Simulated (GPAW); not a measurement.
Runs of GPAW 26.7.0 on MgSe. The structure is cubic, space group F-43m (No. 216). Conventional cell: a = 5.938 Å, b = 5.938 Å, c = 5.938 Å, α = 90.00°, β = 90.00°, γ = 90.00°. Se (site symmetry -43m) is surrounded by 4 Mg at 2.57 Å. Mg (site symmetry -43m) has 4 Se at 2.57 Å as nearest neighbours. The cell comes from a database or a generator and needn't be the stable form of this composition.

| task | level | potentials or basis | band path | band points | gap on the mesh (eV) | pressure (GPa) | V0 of scaled cells (Å³/atom) | B0 (GPa) |
| --- | --- | --- | --- | --- | --- | --- | --- | --- |
| band structure | r2SCAN | GPAW PAW data sets (gpaw-data 1.2.1), pw | GXWKGLUWLK,UX | 100 | 3.36 | 0.3 | - | - |
| equation of state | LDA | the program's PAW data sets (release 1.2.1) made for this functional, pw | - | - | - | - | 25.32 | 51 |
| equation of state | PBEsol | PAW data sets generated in the run's folder for this functional, pw | - | - | - | - | (b) | (a) |
| band structure | LDA | the program's PAW data sets (release 1.2.1) made for this functional, pw | GXWKGLUWLK,UX | 100 | (c) | -1.6 | - | - |

Alike in all rows: no spin polarisation; cell as given; k mesh 8 × 8 × 8; cutoff (eV) 800; smearing fermi-dirac 0.05 eV.

**Question.** Fill in the values left out.

**Answer.** (a) 48; (b) 26.20; (c) 2.41.

Caveats: the PAW data sets were made with another functional, which shifts forces and pressure a little (some runs).

A k mesh can miss the band edges, and the runs leave out spin-orbit coupling on Se.

Wall time of the runs with 2 atoms in the input: LDA band structure, 62 s; LDA equation of state, 1.8 min; PBEsol equation of state, 2.1 min; r2SCAN band structure, 3.5 min. They ran on one thread of Intel Xeon Platinum 8488C (Sapphire Rapids). This isn't a like-for-like benchmark. The hosts were shared, so the times are rough.
